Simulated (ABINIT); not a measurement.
Runs of ABINIT 10.8.3 (patched build) on PRu. The structure is orthorhombic, space group Pnma (No. 62). Conventional cell: a = 5.533 Å, b = 3.185 Å, c = 6.131 Å, α = 90.00°, β = 90.00°, γ = 90.00°. Ru (site symmetry m) has 6 P at 2.33 to 2.55 Å as nearest neighbours. P (site symmetry m) has 6 Ru at 2.33 to 2.55 Å as nearest neighbours. The cell is a database's computed one.

| level | potentials or basis | k mesh | gap on the mesh (eV) | pressure (GPa) | largest force (eV/Å) |
| --- | --- | --- | --- | --- | --- |
| PBEsol | JTH PAW PBE v2.0 | 3 × 5 × 3 | none | (a) | 0.21 |
| LDA | JTH PAW LDA v2.0 | 2 × 3 × 2 | none | -8.8 | (c) |
| LDA | JTH PAW LDA v2.0 | 3 × 5 × 3 | none | -8.4 | 0.11 |
| PBEsol | JTH PAW PBE v2.0 | 2 × 3 × 2 | none | -4.4 | (b) |

Alike in all rows: task single point; no spin polarisation; cell as given; cutoff (eV) 544; smearing fermi-dirac 0.05 eV; the mesh is coarse, so values aren't converged.

Task: Estimate the missing entries.

Result: (a) -4.0; (b) 0.29; (c) 0.18.

Caveats: all runs use coarse meshes; the PAW data sets were made with another functional, which shifts forces and pressure a little (some runs).

A k mesh can miss the band edges, and the runs leave out spin-orbit coupling on Ru.

A gap of «none» marks a metal or a gap under the smearing width.

Runs at the PBE level aren't shown here.

Wall-clock times with 8 atoms in the input: LDA single point (2 runs), 57 to 99 s each; PBEsol single point (2 runs), 77 s to 2 min each. They ran on one thread of Arm Neoverse V1. Launch command: `abinit run.abi > log 2>&1`. The times give a sense of scale, and aren't a controlled comparison. The hosts were shared, so the times are rough.
